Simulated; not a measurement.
# SnS under changes of volume

One of the cells (34.810 Å³/atom); the others are scaled copies at fixed shape and fractional positions:

```
Sn S
1.0
     0.00000    3.26514    3.26514
     3.26514    0.00000    3.26514
     3.26514    3.26514    0.00000
Sn S
1 1
Direct
  0.00000 0.00000 0.00000
  0.25000 0.25000 0.25000
```

Measurements of this composition are mostly on another form, of space group No. 62.

* Program: an electronic-structure code
* Functional: LDA
* Potentials or basis: all-electron LAPW, scalar-relativistic
* Cutoff: 192 eV (chosen from the basis error)
* Basis error allowed: 0.001 eV/atom
* k mesh: 7 × 7 × 7
* Occupations: fermi-dirac, width 0.05 eV
* Spin: no spin polarisation

| volume (Å³/atom) | energy over the lowest point (meV/atom) | pressure (GPa) |
| --- | --- | --- |
| 32.722 | 0.00 | -0.9 |
| 33.418 | 5.19 | -1.6 |
| 34.114 | 13.40 | -2.3 |
| 34.810 | 24.43 | -2.9 |
| 35.506 | 38.03 | -3.4 |
| 36.203 | ? | ? |
| 36.899 | 72.05 | -4.4 |

**Question.** What does the run at 36.203 Å³/atom give?

**Answer.** Energy over the lowest point 53.99 meV/atom; pressure -3.9 GPa.

Worked out: A Birch-Murnaghan fit of order 3 (a polynomial in V^(-2/3)) to the other rows has its minimum at 32.01 Å³/atom, just outside them, with B0 = V·E''(V) = 39 GPa and B' = 3.1. It gives 53.98 meV/atom at 36.203 Å³/atom, against the run's 53.99, and -dE/dV = -3.9 GPa, against -3.9.

Energies are extrapolated to zero smearing.

Timing: 7 timed runs behind this (LDA single point; inputs of 2 atoms) needed 6.1 to 8 s of wall time each (median 6.5 s), on one thread of AMD EPYC 7R43 (Zen 3). Launch command: `dft run input.yaml --threads 1 --pin off --max-ram 3072MiB --backend cpu --events-out ev --progress --plain --runs-dir out`. The hosts were shared, and the program was a development build.
